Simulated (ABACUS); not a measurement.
# FeAs2 (Lollingite) (Pnnm) in ABACUS: further runs

Runs on FeAs2 (Lollingite). Level: LDA. Tasks: band structure, equation of state.

Everything below comes from runs of ABACUS 3.10.1. Logs are shortened: lines on timing, memory, paths and dates and some standing lists are left out, and cuts for length are marked.

### Step 1. Starting point

The structure is orthorhombic, space group Pnnm (No. 58). The conventional cell has a = 5.301 Å, b = 5.986 Å, c = 2.882 Å, α = 90.00°, β = 90.00°, γ = 90.00°. As (site symmetry m) is surrounded by 3 Fe at 2.36 to 2.39 Å and 1 As at 2.49 Å. Fe (site symmetry 2/m) has 6 As at 2.36 to 2.39 Å as nearest neighbours.

### Step 2. Band structure, LDA, collinear spin, ferromagnetic start

Contents of INPUT:

```
INPUT_PARAMETERS
suffix              FeAs2
calculation         nscf
basis_type          pw
pseudo_dir          ./
symmetry            -1
dft_functional      pz
ecutwfc             139.0
pseudo_rcut         7
nspin               2
nbands              84
ks_solver           dav
smearing_method     fd
smearing_sigma      0.00367493
scf_thr             1e-08
scf_nmax            100
mixing_type         broyden
mixing_beta         0.4
init_chg            file
pw_diag_thr         1e-07
out_band            1
kpar                4
```

Contents of STRU:

```
ATOMIC_SPECIES
As 74.9216 As.upf
Fe 55.8450 Fe.upf

LATTICE_CONSTANT
1.8897261246

LATTICE_VECTORS
5.3012000000 0.0000000000 0.0000000000
0.0000000000 5.9858000000 0.0000000000
0.0000000000 0.0000000000 2.8822000000

ATOMIC_POSITIONS
Direct

As
0.0
4
0.3237000000 0.8624000000 0.5000000000 1 1 1 mag 0
0.6763000000 0.1376000000 0.5000000000 1 1 1 mag 0
0.8237000000 0.6376000000 0.0000000000 1 1 1 mag 0
0.1763000000 0.3624000000 0.0000000000 1 1 1 mag 0

Fe
0.0
2
0.5000000000 0.5000000000 0.5000000000 1 1 1 mag 3
0.0000000000 0.0000000000 0.0000000000 1 1 1 mag 3
```

Contents of KPT:

```
K_POINTS
16
Line
0.00000000 0.00000000 0.00000000 6 // G
0.00000000 0.00000000 0.50000000 6 // X
0.50000000 0.00000000 0.50000000 6 // S
0.50000000 0.00000000 0.00000000 6 // Y
0.00000000 0.00000000 0.00000000 6 // G
0.00000000 0.50000000 0.00000000 6 // Z
0.00000000 0.50000000 0.50000000 6 // U
0.50000000 0.50000000 0.50000000 6 // R
0.50000000 0.50000000 0.00000000 6 // T
0.00000000 0.50000000 0.00000000 1 // Z
0.50000000 0.00000000 0.00000000 6 // Y
0.50000000 0.50000000 0.00000000 1 // T
0.00000000 0.50000000 0.50000000 6 // U
0.00000000 0.00000000 0.50000000 1 // X
0.50000000 0.00000000 0.50000000 6 // S
0.50000000 0.50000000 0.50000000 1 // R
```

Potentials or basis: PseudoDojo NC SR 0.4.1 LDA stringent, plane waves.

Started as:

```console
OMP_NUM_THREADS=1 mpirun -np 4 abacus > log
```

running log:

```text
ABACUS v3.10.1

               Atomic-orbital Based Ab-initio Computation at UStc

 ------------------------------------------------------------------------------------

 READING GENERAL INFORMATION
                           global_out_dir = OUT.FeAs2/
                           global_in_card = INPUT
                               pseudo_dir = ./
                              orbital_dir =
                                    DSIZE = 4
                                    GSIZE = 1

 READING UNITCELL INFORMATION
                                    ntype = 2
                  lattice constant (Bohr) = 1.88973
              lattice constant (Angstrom) = 1

 READING ATOM TYPE 1
                               atom label = As
                      L=0, number of zeta = 1
                      L=1, number of zeta = 1
                      L=2, number of zeta = 1
             number of atom for this type = 4
               magnetization of element 1 = 0

 READING ATOM TYPE 2
                               atom label = Fe
                      L=0, number of zeta = 1
                      L=1, number of zeta = 1
                      L=2, number of zeta = 1
             number of atom for this type = 2
               magnetization of element 2 = 3

                        TOTAL ATOM NUMBER = 6
DIRECT COORDINATES
    atom                   x                   y                   z     mag                  vx                  vy                  vz
taud_As1            0.3237000000        0.8624000000        0.5000000000  0.0000        0.0000000000        0.0000000000        0.0000000000
taud_As2            0.6763000000        0.1376000000        0.5000000000  0.0000        0.0000000000        0.0000000000        0.0000000000
taud_As3            0.8237000000        0.6376000000        0.0000000000  0.0000        0.0000000000        0.0000000000        0.0000000000
taud_As4            0.1763000000        0.3624000000        0.0000000000  0.0000        0.0000000000        0.0000000000        0.0000000000
taud_Fe1            0.5000000000        0.5000000000        0.5000000000  3.0000        0.0000000000        0.0000000000        0.0000000000
taud_Fe2            0.0000000000        0.0000000000        0.0000000000  3.0000        0.0000000000        0.0000000000        0.0000000000

                          Volume (Bohr^3) = 617.187
                             Volume (A^3) = 91.4576

 Lattice vectors: (Cartesian coordinate: in unit of a_0)
              +5.3012                  +0                  +0
                   +0             +5.9858                  +0
                   +0                  +0             +2.8822
 Reciprocal vectors: (Cartesian coordinate: in unit of 2 pi/a_0)
            +0.188637                  -0                  +0
                   -0           +0.167062                  -0
                   +0                  -0           +0.346957
 The esolver type has been set to : ksdft_pw

                PAO radial cut off (Bohr) = 7

 Read in pseudopotential file is As.upf
                     pseudopotential type = NC
          exchange-correlation functional = SLAPWNOGXNOGC
                 nonlocal core correction = 1
                        valence electrons = 23
                                     lmax = 2
                           number of zeta = 5
                     number of projectors = 6
                           L of projector = 0
                           L of projector = 0
                           L of projector = 1
                           L of projector = 1
                           L of projector = 2
                           L of projector = 2
 XC functional updated to : pz
          exchange-correlation functional = PZ
                PAO radial cut off (Bohr) = 7

 Read in pseudopotential file is Fe.upf
                     pseudopotential type = NC
          exchange-correlation functional = SLAPWNOGXNOGC
                 nonlocal core correction = 1
                        valence electrons = 16
                                     lmax = 2
                           number of zeta = 4
                     number of projectors = 6
                           L of projector = 0
                           L of projector = 0
                           L of projector = 1
                           L of projector = 1
                           L of projector = 2
                           L of projector = 2
 XC functional updated to : pz
          exchange-correlation functional = PZ
     initial pseudo atomic orbital number = 72
 The readin total magnetization is 6

 SETUP THE ELECTRONS NUMBER
            electron number of element As = 23
      total electron number of element As = 92
            electron number of element Fe = 16
      total electron number of element Fe = 32
            AUTOSET number of electrons:  = 124
                           occupied bands = 62
[... 52 lines left out ...]
[... 22 lines left out ...]
      29  0.00000000  0.33333333  0.00000000  1.0000
      30  0.00000000  0.41666667  0.00000000  1.0000
[... 46 further k points ...]

           k-point number in this process = 19
       minimum distributed K point number = 19
                             nks(nspin=2) = 38
                          nkstot(nspin=2) = 152

[... K-POINTS CARTESIAN COORDINATES: 38 rows ...]

[... K-POINTS DIRECT COORDINATES: 38 rows ...]

 SETUP PLANE WAVES FOR WAVE FUNCTIONS
     energy cutoff for wavefunc (unit:Ry) = 139
              fft grid for wave functions = [ 75, 90, 45 ]
                    number of plane waves = 20107
                         number of sticks = 1387

 PARALLEL PW FOR WAVE FUNCTIONS
     PROC   COLUMNS(POT)             PW
        1           1387          20107
 --------------- sum -------------------
        1           1387          20107

 SETUP NONLOCAL PSEUDOPOTENTIALS IN PLANE WAVE BASIS
 As non-local projectors:
 projector 1 L=0
 projector 2 L=0
 projector 3 L=1
 projector 4 L=1
 projector 5 L=2
 projector 6 L=2
 Fe non-local projectors:
 projector 1 L=0
 projector 2 L=0
 projector 3 L=1
 projector 4 L=1
 projector 5 L=2
 projector 6 L=2
      TOTAL NUMBER OF NONLOCAL PROJECTORS = 108

 Init Non-Local PseudoPotential table :
 Init Non-Local-Pseudopotential done.

                                     npwx = 17107

 Make real space PAO into reciprocal space.
       max mesh points in Pseudopotential = 701
     dq(describe PAO in reciprocal space) = 0.01
                                    max q = 1419

 number of pseudo atomic orbitals for As is 5
WARNING: norm of atomic wavefunction # 4 of atomic type As is 0.999981, renormalized
WARNING: norm of atomic wavefunction # 5 of atomic type As is 0.998566, renormalized

 number of pseudo atomic orbitals for Fe is 4
WARNING: norm of atomic wavefunction # 3 of atomic type Fe is 0.999979, renormalized
WARNING: norm of atomic wavefunction # 4 of atomic type Fe is 0.996939, renormalized

 -------------------------------------------
 NONSELF-CONSISTENT
 -------------------------------------------
                                 init_chg = file
 try to read charge from file
 Read in the charge density: OUT.FeAs2//FeAs2-CHARGE-DENSITY.restart

 PW ALGORITHM --------------- ION=   1  ELEC=   1--------------------------------

 k(1/152) Iter steps (avg)=14 threshold=1e-07
 k(2/152) Iter steps (avg)=12 threshold=1e-07
 k(3/152) Iter steps (avg)=11 threshold=1e-07
 k(4/152) Iter steps (avg)=11 threshold=1e-07
 k(5/152) Iter steps (avg)=11 threshold=1e-07
 k(6/152) Iter steps (avg)=11 threshold=1e-07
 k(7/152) Iter steps (avg)=12 threshold=1e-07
 k(8/152) Iter steps (avg)=13 threshold=1e-07
 k(9/152) Iter steps (avg)=12 threshold=1e-07
 k(10/152) Iter steps (avg)=13 threshold=1e-07
[... 18 lines left out ...]
 k(29/152) Iter steps (avg)=13 threshold=1e-07
 k(30/152) Iter steps (avg)=11 threshold=1e-07
 k(31/152) Iter steps (avg)=10 threshold=1e-07
 k(32/152) Iter steps (avg)=10 threshold=1e-07
 k(33/152) Iter steps (avg)=11 threshold=1e-07
 k(34/152) Iter steps (avg)=11 threshold=1e-07
 k(35/152) Iter steps (avg)=13 threshold=1e-07
 k(36/152) Iter steps (avg)=11 threshold=1e-07
 k(37/152) Iter steps (avg)=12 threshold=1e-07
 k(38/152) Iter steps (avg)=10 threshold=1e-07
[... levels at 38 k points of this process ...]

          total magnetism (Bohr mag/cell) = 0.000166552
       absolute magnetism (Bohr mag/cell) = 0.000508796
                        nelec for spin up = 62.0001
                      nelec for spin down = 61.9999

 Density error is 0.00000000000
                          Error Threshold = 1.00000000000e-07
----------------------------------------------------------
     Energy           Rydberg                 eV
----------------------------------------------------------
 E_KohnSham     -2971.7474853335     -40432.6988177069
 E_KS(sigma->0) -2971.7472986697     -40432.6962780154
 E_Harris       -2971.7474853335     -40432.6988177069
 E_band         -379.7276164022      -5166.4592710286
 E_one_elec     -2110.9771039114     -28721.3169607337
 E_Hartree      1030.7093378180      14023.5199761316
 E_xc           -318.9485944499      -4339.5182536097
 E_Ewald        -1572.5307514625     -21395.3785001121
 E_entropy(-TS) -0.0003733276        -0.0050793831
 E_descf        0.0000000000         0.0000000000
 E_exx          0.0000000000         0.0000000000
 E_Fermi        1.1494884138         15.6395922129
----------------------------------------------------------

 charge density convergence is achieved
 final etot is -40432.698818 eV
 EFERMI = 15.639592213 eV

 STATE ENERGY(eV) AND OCCUPATIONS    NSPIN == 2
SPIN UP :
 1/19 kpoint (Cartesian) = 0.0000 0.0000 0.0000 (17107 pws)
       1       -168.586      0.0131579
       2       -168.586      0.0131579
       3       -168.586      0.0131579
       4       -168.586      0.0131579
       5       -112.555      0.0131579
       6       -112.555      0.0131579
[... 76 lines left out ...]
      83        29.7958        0.00000
      84        29.9503        0.00000

 2/19 kpoint (Cartesian) = 0.0000 0.0000 0.028913 (17101 pws)
       1       -168.586      0.0131579
       2       -168.586      0.0131579
       3       -168.586      0.0131579
       4       -168.586      0.0131579
       5       -112.555      0.0131579
       6       -112.555      0.0131579
[... 338 lines left out ...]
       1       -168.586      0.0131579
       2       -168.586      0.0131579
       3       -168.586      0.0131579
       4       -168.586      0.0131579
       5       -112.556      0.0131579
       6       -112.556      0.0131579
[... 76 lines left out ...]
      83        30.5882        0.00000
      84        30.6316        0.00000

[... levels at 32 further k points ...]

 --------------------------------------------
 !FINAL_ETOT_IS -40432.69881770692 eV
 --------------------------------------------

 Output bands in file: OUT.FeAs2/BANDS_1.dat

 Output bands in file: OUT.FeAs2/BANDS_2.dat
```

Run time: 4.1 min. Hardware: 4 MPI ranks of Intel Xeon 6975P-C (Granite Rapids), shared host; peak memory 5 GiB.

What came out:

```yaml
Band_gap_along_the_path: 0.24 eV, indirect (least direct gap 0.58 eV)
```

Levels at the corners of the path, in eV from the Fermi level:
Spin up:
```tsv
point	band 59	band 60	band 61	band 62	band 63	band 64	band 65	band 66
Γ	-0.71	-0.36	-0.29	-0.21	1.43	2.31	4.04	4.55
X	-1.06	-1.06	-0.47	-0.47	0.37	0.37	1.68	1.68
S	-1.06	-1.06	-0.60	-0.60	0.64	0.64	1.60	1.60
Y	-0.74	-0.74	-0.30	-0.30	3.00	3.00	3.42	3.42
Γ	-0.71	-0.36	-0.29	-0.21	1.43	2.31	4.04	4.55
Z	-0.39	-0.39	-0.33	-0.33	2.22	2.22	2.76	2.76
U	-1.08	-1.08	-0.55	-0.55	0.34	0.34	0.69	0.69
R	-0.95	-0.95	-0.19	-0.19	0.40	0.40	2.27	2.27
T	-1.19	-1.19	-0.25	-0.25	1.16	1.16	4.18	4.18
Z	-0.39	-0.39	-0.33	-0.33	2.22	2.22	2.76	2.76
Y	-0.74	-0.74	-0.30	-0.30	3.00	3.00	3.42	3.42
T	-1.19	-1.19	-0.25	-0.25	1.16	1.16	4.18	4.18
U	-1.08	-1.08	-0.55	-0.55	0.34	0.34	0.69	0.69
X	-1.06	-1.06	-0.47	-0.47	0.37	0.37	1.68	1.68
S	-1.06	-1.06	-0.60	-0.60	0.64	0.64	1.60	1.60
R	-0.95	-0.95	-0.19	-0.19	0.40	0.40	2.27	2.27
```
Spin down:
```csv
point,band 58,band 59,band 60,band 61,band 62,band 63,band 64,band 65,band 66,band 67
Γ,-1.23,-0.71,-0.36,-0.29,-0.21,1.43,2.31,4.04,4.55,4.57
X,-2.48,-1.06,-1.06,-0.47,-0.47,0.37,0.37,1.68,1.68,2.23
S,-2.23,-1.06,-1.06,-0.60,-0.60,0.64,0.64,1.60,1.60,3.98
Y,-1.30,-0.74,-0.74,-0.30,-0.30,3.00,3.00,3.42,3.42,4.03
Γ,-1.23,-0.71,-0.36,-0.29,-0.21,1.43,2.31,4.04,4.55,4.57
Z,-1.21,-0.39,-0.39,-0.33,-0.33,2.22,2.22,2.76,2.76,3.41
U,-1.51,-1.08,-1.08,-0.55,-0.55,0.34,0.34,0.69,0.69,2.48
R,-1.35,-0.95,-0.95,-0.19,-0.19,0.40,0.40,2.27,2.27,3.23
T,-1.34,-1.19,-1.19,-0.25,-0.25,1.16,1.16,4.18,4.18,4.68
Z,-1.21,-0.39,-0.39,-0.33,-0.33,2.22,2.22,2.76,2.76,3.41
Y,-1.30,-0.74,-0.74,-0.30,-0.30,3.00,3.00,3.42,3.42,4.03
T,-1.34,-1.19,-1.19,-0.25,-0.25,1.16,1.16,4.18,4.18,4.68
U,-1.51,-1.08,-1.08,-0.55,-0.55,0.34,0.34,0.69,0.69,2.48
X,-2.48,-1.06,-1.06,-0.47,-0.47,0.37,0.37,1.68,1.68,2.23
S,-2.23,-1.06,-1.06,-0.60,-0.60,0.64,0.64,1.60,1.60,3.98
R,-1.35,-0.95,-0.95,-0.19,-0.19,0.40,0.40,2.27,2.27,3.23
```

Caveat: the starting moments collapsed, and a magnetic state may lie lower; the density is read from an earlier self-consistent run, whose mesh may be coarse.

### Step 3. Equation of state, LDA, collinear spin, ferromagnetic start, 14.33 Å³/atom (volume scaled by 0.94)

Contents of INPUT:

```
INPUT_PARAMETERS
suffix              FeAs2
calculation         scf
basis_type          pw
pseudo_dir          ./
symmetry            1
dft_functional      pz
ecutwfc             139
pseudo_rcut         7
nspin               2
nbands              78
ks_solver           dav
smearing_method     fd
smearing_sigma      0.00367493
scf_thr             1e-08
scf_nmax            100
mixing_type         broyden
mixing_beta         0.4
cal_force           1
cal_stress          1
kpar                4
```

STRU: that of step 2 with these lines changed.

```diff
@@ -8,5 +8,5 @@
 LATTICE_VECTORS
-5.3012000000 0.0000000000 0.0000000000
-0.0000000000 5.9858000000 0.0000000000
-0.0000000000 0.0000000000 2.8822000000
+5.1929818795 0.0000000000 0.0000000000
+0.0000000000 5.8636065295 0.0000000000
+0.0000000000 0.0000000000 2.8233630825
```

Contents of KPT:

```
K_POINTS
0
Gamma
4 4 7 0 0 0
```

Potentials or basis: PseudoDojo NC SR 0.4.1 LDA stringent, plane waves.

Started as:

```console
OMP_NUM_THREADS=1 mpirun -np 4 abacus > log
```

Run time: 6.8 min. Hardware: 4 MPI ranks of Intel Xeon 6975P-C (Granite Rapids), shared host; peak memory 3.2 GiB.

The run converged. Its results:

```
Free energy            : -40432.0451 eV
Pressure               : 0.0 GPa
Largest force          : 0.426 eV/Å
Band gap on the k mesh : 0.26 eV, indirect (least direct gap 0.45 eV)
Net moment             : 0.00 μB per cell
Absolute moment        : 0.00 μB per cell
```

Caveat: the starting moments collapsed, and a magnetic state may lie lower; an odd mesh through Γ misses points on the zone boundary, where band edges often lie.

### Step 4. Equation of state, LDA, collinear spin, ferromagnetic start, 14.94 Å³/atom (volume scaled by 0.98)

INPUT is that of step 3.

STRU: that of step 3 with these lines changed.

```diff
@@ -8,5 +8,5 @@
 LATTICE_VECTORS
-5.1929818795 0.0000000000 0.0000000000
-0.0000000000 5.8636065295 0.0000000000
-0.0000000000 0.0000000000 2.8233630825
+5.2656204045 0.0000000000 0.0000000000
+0.0000000000 5.9456256352 0.0000000000
+0.0000000000 0.0000000000 2.8628557930
```

KPT is that of step 3.

Started as:

```console
OMP_NUM_THREADS=1 mpirun -np 4 abacus > log
```

It took 6.9 min on 4 MPI ranks of Intel Xeon 6975P-C (Granite Rapids), shared host; peak memory 3.3 GiB.

Results (log left out):

| Item | Value |
| --- | --- |
| Free energy | -40431.9698 eV |
| Pressure | -6.5 GPa |
| Largest force | 0.434 eV/Å |
| Band gap on the k mesh | 0.24 eV, indirect (least direct gap 0.42 eV) |
| Net moment | 0.00 μB per cell |
| Absolute moment | 0.00 μB per cell |

Caveat: the starting moments collapsed, and a magnetic state may lie lower; an odd mesh through Γ misses points on the zone boundary, where band edges often lie.

### Step 5. Equation of state, LDA, collinear spin, ferromagnetic start, 15.55 Å³/atom (volume scaled by 1.02)

INPUT is that of step 4.

STRU: that of step 4 with these lines changed.

```diff
@@ -8,5 +8,5 @@
 LATTICE_VECTORS
-5.2656204045 0.0000000000 0.0000000000
-0.0000000000 5.9456256352 0.0000000000
-0.0000000000 0.0000000000 2.8628557930
+5.3363083079 0.0000000000 0.0000000000
+0.0000000000 6.0254422149 0.0000000000
+0.0000000000 0.0000000000 2.9012879735
```

KPT is that of step 4.

Started as:

```console
OMP_NUM_THREADS=1 mpirun -np 4 abacus > log
```

Wall time 6.7 min (4 MPI ranks of Intel Xeon 6975P-C (Granite Rapids), shared host); peak memory 3.5 GiB.

The run converged. Its results:

* Free energy: -40431.7620 eV
* Pressure: -11.6 GPa
* Largest force: 0.446 eV/Å
* Band gap on the k mesh: 0.22 eV, indirect (least direct gap 0.39 eV)
* Net moment: 0.00 μB per cell
* Absolute moment: 0.00 μB per cell

Caveat: the starting moments collapsed, and a magnetic state may lie lower; an odd mesh through Γ misses points on the zone boundary, where band edges often lie.
